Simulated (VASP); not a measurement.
# BaO2 (I4/mmm) in VASP: a series of runs

The runs below take BaO2 through single point, with PBE.

Program: VASP 6.6.1. These are calculated values, not measurements. Logs are shortened: lines on timing, memory, paths and dates and some standing lists are left out, and cuts for length are marked.

## Step 1: The structure

It takes space group I4/mmm (No. 139, tetragonal). Conventional cell: a = 3.802 Å, b = 3.802 Å, c = 6.779 Å, α = 90.00°, β = 90.00°, γ = 90.00°. Ba (site symmetry 4/mmm) is surrounded by 10 O at 2.65 to 2.79 Å. Around O (site symmetry 4mm) lie 1 O at 1.48 Å.

## Step 2: Single point, PBE

Contents of INCAR:

```
SYSTEM = BaO2
ALGO = Normal ; EDIFF = 1E-6
ENCUT = 520 ; GGA = PE
ISIF = 2 ; ISMEAR = 0
LASPH = .True. ; LCHARG = .False.
LREAL = .False. ; LWAVE = .False.
NBANDS = 18 ; NELM = 100
PREC = Accurate ; SIGMA = 0.05
```

Contents of KPOINTS:

```
k-points
0
Gamma
  10 10 10
  0 0 0
```

Contents of POSCAR:

```
BaO2
1.0
   -1.9008000000      1.9008000000      3.3893000000
    1.9008000000     -1.9008000000      3.3893000000
    1.9008000000      1.9008000000     -3.3893000000
Ba O
1 2
Direct
    0.0000000000      0.0000000000      0.0000000000
    0.3907000000      0.3907000000      0.0000000000
    0.6093000000      0.6093000000      0.0000000000
```

Potentials or basis: VASP PAW PBE potentials, release 64 (Ba_sv, O).

Started as:

```bash
$ cat potpaw_PBE.64/Ba_sv/POTCAR potpaw_PBE.64/O/POTCAR > POTCAR
$ mpirun -np 1 vasp_std > vasp.out
```

OUTCAR:

```text
SYSTEM = BaO2
   EDIFF = 1E-6
   ENCUT = 520
   GGA = PE
   ISIF = 2
   ISMEAR = 0
   LASPH = .True.
   LREAL = .False.
   NELM = 100
   PREC = Accurate

 ion  position               nearest neighbor table
   1  0.000  0.000  0.000-   2 2.65   3 2.65   3 2.79   3 2.79   3 2.79   2 2.79   2 2.79   2 2.79
                             3 2.79   2 2.79
   2  0.391  0.391  0.000-   3 1.48   1 2.65   1 2.79   1 2.79   1 2.79   1 2.79
   3  0.609  0.609  0.000-   2 1.48   1 2.65   1 2.79   1 2.79   1 2.79   1 2.79

  LATTYP: Found a body centered tetragonal cell.
 ALAT       =     3.8016000000
 C/A-ratio  =     1.7830913300

  Lattice vectors:

 A1 = (  -1.9008000000,   1.9008000000,   3.3893000000)
 A2 = (   1.9008000000,  -1.9008000000,   3.3893000000)
 A3 = (   1.9008000000,   1.9008000000,  -3.3893000000)

Analysis of symmetry for initial positions (statically):
=====================================================================
 Subroutine PRICEL returns:
 Original cell was already a primitive cell.

 Routine SETGRP: Setting up the symmetry group for a
 body centered tetragonal supercell.

 Subroutine GETGRP returns: Found 16 space group operations
 (whereof 16 operations were pure point group operations)
 out of a pool of 16 trial point group operations.

The static configuration has the point symmetry D_4h.

Analysis of symmetry for dynamics (positions and initial velocities):
=====================================================================
 Subroutine PRICEL returns:
 Original cell was already a primitive cell.

 Routine SETGRP: Setting up the symmetry group for a
 body centered tetragonal supercell.

 Subroutine GETGRP returns: Found 16 space group operations
 (whereof 16 operations were pure point group operations)
 out of a pool of 16 trial point group operations.

The dynamic configuration has the point symmetry D_4h.

 Subroutine INISYM returns: Found 16 space group operations
 (whereof 16 operations are pure point group operations),
 and found     1 'primitive' translations

----------------------------------------------------------------------------------------

                                     Primitive cell

  volume of cell :      48.9827

  direct lattice vectors                    reciprocal lattice vectors
    -1.900800000  1.900800000  3.389300000     0.000000000  0.263047138  0.147523087
     1.900800000 -1.900800000  3.389300000     0.263047138  0.000000000  0.147523087
     1.900800000  1.900800000 -3.389300000     0.263047138  0.263047138  0.000000000

  length of vectors
     4.325902885  4.325902885  4.325902885     0.301590547  0.301590547  0.372004830

  position of ions in fractional coordinates (direct lattice)
     0.000000000  0.000000000  0.000000000
     0.390700000  0.390700000  0.000000000
     0.609300000  0.609300000  0.000000000

  ion indices of the primitive-cell ions
   primitive index   ion index
                 1           1
                 2           2
                 3           3

----------------------------------------------------------------------------------------

 KPOINTS: k-points

Automatic generation of k-mesh.
 Grid dimensions read from file:
 generate k-points for:   10   10   10

 Generating k-lattice:

  Cartesian coordinates                     Fractional coordinates (reciprocal lattice)
     0.000000000  0.026304714  0.014752309     0.100000000  0.000000000 -0.000000000
     0.026304714  0.000000000  0.014752309     0.000000000  0.100000000 -0.000000000
     0.026304714  0.026304714  0.000000000     0.000000000  0.000000000  0.100000000

  Length of vectors
     0.030159055  0.030159055  0.037200483

  Shift w.r.t. Gamma in fractional coordinates (k-lattice)
     0.000000000  0.000000000  0.000000000

 Subroutine IBZKPT returns following result:
 ===========================================

 Found    102 irreducible k-points:

 Following reciprocal coordinates:
            Coordinates               Weight
  0.000000  0.000000  0.000000      1.000000
  0.100000  0.000000  0.000000      8.000000
  0.200000  0.000000  0.000000      8.000000
  0.300000  0.000000 -0.000000      8.000000
  0.400000 -0.000000  0.000000      8.000000
  0.500000  0.000000  0.000000      4.000000
[... 16 lines left out ...]
  0.300000  0.300000 -0.000000      8.000000
  0.400000  0.300000 -0.000000     16.000000
 [... further k-points ...]
   k-points           NKPTS =    102   k-points in BZ     NKDIM =    102   number of bands    NBANDS=     18
   number of dos      NEDOS =    301   number of ions     NIONS =      3
   total plane-waves  NPLWV =  32768
   dimension x,y,z NGX =    32 NGY =   32 NGZ =   32
   dimension x,y,z NGXF=    64 NGYF=   64 NGZF=   64
   ions per type =               1   2
   NGX,Y,Z   is equivalent  to a cutoff of  12.30, 12.30, 12.30 a.u.
   NGXF,Y,Z  is equivalent  to a cutoff of  24.60, 24.60, 24.60 a.u.
 SYSTEM =  BaO2
   PREC   = accura    normal or accurate (medium, high low for compatibility)
   ISTART =      0    job   : 0-new  1-cont  2-samecut
   ICHARG =      2    charge: 1-file 2-atom 10-const
   ISPIN  =      1    spin polarized calculation?
   LNONCOLLINEAR =      F non collinear calculations
   LSORBIT =      F    spin-orbit coupling
   LASPH  =      T    aspherical Exc in radial PAW
   ENCUT  =  520.0 eV  38.22 Ry    6.18 a.u.   8.04  8.04  8.04*2*pi/ulx,y,z
   NELM   =    100;   NELMIN=  2; NELMDL= -5     # of ELM steps
   EDIFF  = 0.1E-05   stopping-criterion for ELM
   LREAL  =      F    real-space projection
   EDIFFG = 0.1E-04   stopping-criterion for IOM
   NSW    =      0    number of steps for IOM
   IBRION =     -1    ionic relax: 0-MD 1-quasi-New 2-CG
   NFREE  =      0    steps in history (QN), initial steepest desc. (CG)
   ISIF   =      2    stress and relaxation
   ISYM   =      2    0-nonsym 1-usesym 2-fastsym
   POTIM  = 0.5000    time-step for ionic-motion
   TEBEG  =    0.0;   TEEND  =   0.0 temperature during run
   PSTRESS=    0.0 pullay stress
   NELECT =      22.0000    total number of electrons
   NUPDOWN=      -1.0000    fix difference up-down
   EMIN   =  10.00;   EMAX   =-10.00  energy-range for DOS
   EFERMI =   0.00;   METHOD = LEGACY
   ISMEAR =     0;   SIGMA  =   0.05  broadening in eV -4-tet -1-fermi 0-gaus
   EFERMI_NEDOS =   21; number of points for ismear=-14 and -15
   IALGO  =     38    algorithm
   IMIX   =      4    mixing-type and parameters
     AMIX     =   0.40;   BMIX     =  1.00
     AMIX_MAG =   1.60;   BMIX_MAG =  1.00
  volume/ion in A,a.u.               =      16.33       110.18
  Fermi-wavevector in a.u.,A,eV,Ry     =   1.253723  2.369192 21.385913  1.571820
  Thomas-Fermi vector in A             =   2.387562
   LORBIT       =      0    0 simple, 1 ext, 2 COOP (PROOUT), +10 PAW based schemes
   GGA     = PE    functional components
   LHFCALC =     F    Hartree Fock is set to
   AEXX    =    0.0000 exact exchange contribution
   IVDW    =     0    specifies the selected vdW correction
   LEPSILON=     F    determine dielectric tensor
   LRPA    =     F    only Hartree local field effects (RPA)
 non-spin polarized calculation
 Gauss-broadening in eV      SIGMA  =   0.05
  energy-cutoff  :      520.00
  volume of cell :       48.98
 maximum number of plane-waves:      1331
   NGX = 17   NGY = 17   NGZ = 17

 number of electron      21.9999997 magnetization

 Free energy of the ion-electron system (eV)
  ---------------------------------------------------
  ext. energy  EPLUGINS =         0.00000000
  ---------------------------------------------------
  free energy    TOTEN  =       -17.32554870 eV

  energy without entropy =      -17.32554870  energy(sigma->0) =      -17.32554870

 E-fermi :   2.8216     XC(G=0):  -9.9925

 val. band max:        2.5385119848   @ k =   0.5000   0.5000   0.5000
 cond. band min:       4.6953711396   @ k =   0.5000   0.5000   0.5000
 fundamental gap:      2.1568591547
 Fermi energy:         2.8216423179

 k-point     1 :       0.0000    0.0000    0.0000
  band No.  band energies     occupation
      1     -23.7999      2.00000
      2     -18.1541      2.00000
      3     -11.8217      2.00000
      4      -8.4977      2.00000
      5      -8.4888      2.00000
      6      -8.4888      2.00000
[... 10 lines left out ...]
     17      10.3945      0.00000
     18      10.3945      0.00000

 k-point     2 :       0.1000    0.0000    0.0000
  band No.  band energies     occupation
      1     -23.7741      2.00000
      2     -18.1914      2.00000
      3     -11.8387      2.00000
      4      -8.5545      2.00000
      5      -8.5181      2.00000
      6      -8.4722      2.00000
[... 10 lines left out ...]
     17      10.1674      0.00000
     18      10.3435      0.00000

 k-point     3 :       0.2000    0.0000    0.0000
  band No.  band energies     occupation
      1     -23.7050      2.00000
      2     -18.2907      2.00000
      3     -11.8832      2.00000
      4      -8.6928      2.00000
      5      -8.5915      2.00000
      6      -8.4271      2.00000
[... 10 lines left out ...]
     17      10.5732      0.00000
     18      10.7677      0.00000

 k-point     4 :       0.3000    0.0000   -0.0000
  band No.  band energies     occupation
      1     -23.6158      2.00000
      2     -18.4177      2.00000
      3     -11.9380      2.00000
      4      -8.8470      2.00000
      5      -8.6761      2.00000
      6      -8.3683      2.00000
[... 375 lines left out ...]
      4      -8.8263      2.00000
      5      -8.4497      2.00000
      6      -8.4335      2.00000
[... 10 lines left out ...]
     17      10.0995      0.00000
     18      11.2348      0.00000

 k-point    23 :       0.3000    0.3000   -0.0000
  band No.  band energies     occupation
      1     -23.4802      2.00000
      2     -18.4727      2.00000
      3     -12.1156      2.00000
      4      -9.3472      2.00000
      5      -8.7905      2.00000
      6      -8.7342      2.00000
[... 10 lines left out ...]
     17      12.0927      0.00000
     18      13.8038      0.00000

 k-point    24 :       0.4000    0.3000   -0.0000
  band No.  band energies     occupation
      1     -23.4458      2.00000
      2     -18.4738      2.00000
      3     -12.1673      2.00000
      4      -9.4676      2.00000
      5      -8.9710      2.00000
      6      -8.5973      2.00000
[... 10 lines left out ...]
     17      12.1545      0.00000
     18      14.1702      0.00000

 [... further k-points ...]
[... 5 lines left out ...]
  --------------------------------------------------------------------------------------
  -------------------------------------------------------------------------------------
  Total        1.3554287      1.3554287      1.9965512      0.0000000      0.0000000      0.0000000
  in kB       44.3347651     44.3347651     65.3052644      0.0000000      0.0000000      0.0000000
  external PRESSURE =      51.3249315 kB  Pullay stress =       0.0000000 kB

 VOLUME and BASIS-vectors are now :
 -----------------------------------------------------------------------------
  energy-cutoff  :      520.00
  volume of cell :       48.98
      direct lattice vectors                 reciprocal lattice vectors
    -1.900800000  1.900800000  3.389300000     0.000000000  0.263047138  0.147523087
     1.900800000 -1.900800000  3.389300000     0.263047138  0.000000000  0.147523087
     1.900800000  1.900800000 -3.389300000     0.263047138  0.263047138  0.000000000

 POSITION                                       TOTAL-FORCE (eV/Angst)
 -----------------------------------------------------------------------------------
      0.00000      0.00000      0.00000        -0.000000     -0.000000     -0.000000
      0.00000      0.00000      2.64840         0.000000      0.000000     -0.284861
      0.00000      0.00000      4.13020        -0.000000     -0.000000      0.284861
 -----------------------------------------------------------------------------------
    total drift:                                0.000000      0.000000     -0.000000

  FREE ENERGIE OF THE ION-ELECTRON SYSTEM (eV)
  ---------------------------------------------------
  free  energy   TOTEN  =       -17.3255486962 eV

  energy  without entropy=      -17.3255486962  energy(sigma->0) =      -17.32554870
```

Wall time 63 s (1 thread of Intel Xeon Platinum 8488C (Sapphire Rapids), shared host); peak memory 0.22 GiB.

What came out:

* Free energy: -17.3255 eV
* Pressure: 5.1 GPa
* Largest force: 0.285 eV/Å
* Band gap on the k mesh: 2.16 eV, direct

Forces in eV/Å, atoms in the order of the input:
```
Ba   0.000  0.000  0.000
O    0.000  0.000 -0.285
O    0.000  0.000  0.285
```

Caveat: spin-orbit coupling is left out, which moves the levels of the heavy elements. PBE gaps usually lie below the measured ones, often by a third to a half.

## Step 3: Single point, PBE

Contents of INCAR:

```
PREC = Accurate ; ENCUT = 520
EDIFF = 1E-6 ; ISMEAR = 0
SIGMA = 0.05 ; LREAL = False
LASPH = True ; NELM = 100
ALGO = Fast ; ISIF = 2
LWAVE = False ; LCHARG = False
GGA = PE ; NBANDS = 18
```

Contents of KPOINTS:

```
regular mesh
0
Gamma
  12 12 12
```

POSCAR is that of step 2.

Potentials or basis: VASP PAW PBE potentials, release 64 (Ba_sv, O).

Started as:

```bash
$ cat potpaw_PBE.64/Ba_sv/POTCAR potpaw_PBE.64/O/POTCAR > POTCAR
$ mpirun -np 1 vasp_std > vasp.out
```

Wall time 94 s (1 thread of Intel Xeon Platinum 8488C (Sapphire Rapids), shared host); peak memory 0.28 GiB.

It converged, with:

```yaml
Free_energy: -17.3255 eV
Pressure: 5.1 GPa
Largest_force: 0.285 eV/Å
Band_gap_on_the_k_mesh: 2.16 eV, direct
```

Forces on the atoms (eV/Å):
```
Ba   0.000  0.000  0.000
O    0.000  0.000 -0.285
O    0.000  0.000  0.285
```

Stress tensor (GPa, compression positive):
```
4.42 0.00 0.00
0.00 4.42 0.00
0.00 0.00 6.52
```

Levels at points of the mesh, in eV from the valence-band top:
```
           k point  band 8  band 9  band 10  band 11  band 12  band 13  band 14  band 15
(0.00, 0.00, 0.00)   -3.49   -3.49    -1.18    -1.18     3.32     4.69     5.18     7.27
(0.50, 0.00, 0.00)   -4.74   -4.60    -0.45    -0.33     3.12     4.99     6.01     7.18
(0.50, 0.50, 0.00)   -3.21   -3.13    -2.30    -0.24     4.90     6.37     6.57     7.95
(0.50, 0.50, 0.50)   -3.48   -3.48     0.00     0.00     2.16     4.40     5.97     7.99
```

Caveat: spin-orbit coupling is left out, which moves the levels of the heavy elements. A k mesh can miss the band edges.
